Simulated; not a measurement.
**ThH2: the effect of functional**

ThH2:

```
Th H
1.0
    -2.05000    2.05000    2.51500
     2.05000   -2.05000    2.51500
     2.05000    2.05000   -2.51500
Th H
1 2
Direct
  0.00000 0.00000 0.00000
  0.25000 0.75000 0.50000
  0.75000 0.25000 0.50000
```

Alike in all runs:

| Quantity | Value |
| --- | --- |
| Program | unnamed code |
| Task | band structure |
| Potentials or basis | built-in PAW |
| k mesh | 9 × 9 × 9 |
| Occupations | fermi-dirac, width 0.05 eV |
| Spin | no spin polarisation |

| functional | cutoff | pressure (GPa) |
| --- | --- | --- |
| LDA | 420 eV (not typed: the program's choice for these potentials) | ? |
| PBE | 420 eV (not typed: the program's choice for these potentials) | -3.3 |
| PBEsol | 420 eV (not typed: the program's choice for these potentials) | -6.0 |
| RPBE | 420 eV (not typed: the program's choice for these potentials) | -1.9 |
| revPBE | 420 eV (not typed: the program's choice for these potentials) | -2.3 |
| BLYP | 420 eV (not typed: the program's choice for these potentials) | 0.5 |
| r2SCAN | 500 eV (not typed: the program's choice for these potentials) | -3.3 |

Problem. What does the run with functional LDA give?

Solution. Pressure -7.3 GPa.

Caveats: the PAW data sets come from PBE, with cores solved anew for the run's functional, which leaves a small shift of forces and pressure (some runs); the magnetic or orbital state may not be the lowest (some runs).

Wall times with 3 atoms in the input: LDA band structure, 2.4 s; PBE band structure, 2.4 s; PBEsol band structure, 2.5 s; revPBE band structure, 2.6 s; BLYP band structure, 3.2 s; RPBE band structure, 3.2 s; r2SCAN band structure, 6 s. They ran on 2 threads of Arm Neoverse V1. This isn't a like-for-like benchmark. The hosts were shared with other jobs. The program was a development build.
